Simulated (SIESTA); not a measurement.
# AlAs in SIESTA: the effect of pseudo set

The system is AlAs.

```
As Al
1.0
     5.66080    0.00000    0.00000
     0.00000    5.66080    0.00000
     0.00000    0.00000    5.66080
As Al
4 4
Direct
  0.25000 0.25000 0.25000
  0.75000 0.75000 0.25000
  0.75000 0.25000 0.75000
  0.25000 0.75000 0.75000
  0.00000 0.00000 0.00000
  0.00000 0.50000 0.50000
  0.50000 0.00000 0.50000
  0.50000 0.50000 0.00000
```

Alike in all runs:

| Property | Result |
| --- | --- |
| Program | SIESTA 5.4.2 |
| Task | single point |
| Functional | PBE |
| Basis | DZP (energy shift 0.003 Ry; two zetas on semicore shells) |
| Grid cutoff | 500 Ry |
| Energy shift | 0.003 Ry |
| k mesh | 5 × 5 × 5 |
| Occupations | fermi-dirac, width 0.05 eV |
| Spin | no spin polarisation |

```tsv
pseudo set	gap on the mesh (eV)	pressure (GPa)
PseudoDojo 0.4 standard	1.57	3.4
PseudoDojo 0.4 stringent	?	?
PseudoDojo 0.5 standard	1.57	3.4
SG15 1.2	1.44	3.6
SPMS 1.0	1.60	3.5
unnamed-code NC	1.58	3.4
```

**Question.** What does the run with pseudo set PseudoDojo 0.4 stringent give?

**Answer.** gap on the mesh 1.81 eV; pressure 2.6 GPa.

Caveats: an odd mesh through Γ misses points on the zone boundary, where band edges often lie; the basis of atomic orbitals isn't converged, which shifts pressures, moduli and gaps; short orbitals over semicore shells can move pressures by several GPa (some runs); the valence orbitals were made in a potential fitted to the semicore shell under them, which widens gaps by tenths of an eV or more (some runs).

The runs don't all hold the same shells in valence.

Time and hardware: 6 timed runs behind this (PBE single point; inputs of 8 atoms) needed 1.9 to 2.8 min of wall time each (median 2.2 min), on one thread of Arm Neoverse V2. The hosts were shared, so the times are rough.
